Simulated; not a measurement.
# CuPd (Skaergaardite) under changes of volume

One of the cells (13.339 Å³/atom); the others are scaled copies at fixed shape and fractional positions:

```xyz
2
Lattice="2.9880 0.0000 0.0000 0.0000 2.9880 0.0000 0.0000 0.0000 2.9880" Properties=species:S:1:pos:R:3 pbc="T T T"
Pd    1.4940    1.4940    1.4940
Cu    0.0000    0.0000    0.0000
```

```yaml
Program: an electronic-structure code
Functional: HSE06
Potentials_or_basis: built-in PAW
Cutoff: "420 eV (not typed: the program's choice for these potentials)"
k_mesh: 6 × 6 × 6
Occupations: fermi-dirac, width 0.05 eV
Spin: no spin polarisation
```

```csv
volume (Å³/atom),energy over the lowest point (meV/atom),pressure (GPa)
12.538,38.14,13.7
12.805,19.03,9.3
13.072,6.82,5.4
13.339,0.80,2.0
13.605,0.00,-1.1
13.872,4.10,-3.8
14.139,?,?
```

Q: What does the run at 14.139 Å³/atom give?

A: Energy over the lowest point 12.33 meV/atom; pressure -6.1 GPa.

Worked out: A Birch-Murnaghan fit of order 3 (a polynomial in V^(-2/3)) to the other rows has its minimum at 13.51 Å³/atom with B0 = V·E''(V) = 151 GPa and B' = 5.3. It gives 12.34 meV/atom at 14.139 Å³/atom, against the run's 12.33, and -dE/dV = -6.1 GPa, against -6.1.

Energies are extrapolated to zero smearing.

Caveats: the PAW data sets come from PBE, with cores solved anew for the run's functional, which leaves a small shift of forces and pressure; the thresholds are loose for stress.

Run times: 7 timed runs behind this (HSE06 single point; inputs of 2 atoms) needed 15 to 19 s of wall time each (median 17 s), on one NVIDIA H100 GPU, with 2 threads of AMD EPYC 7R13 (Zen 3). The hosts were shared, so the times are rough. The program was a development build.
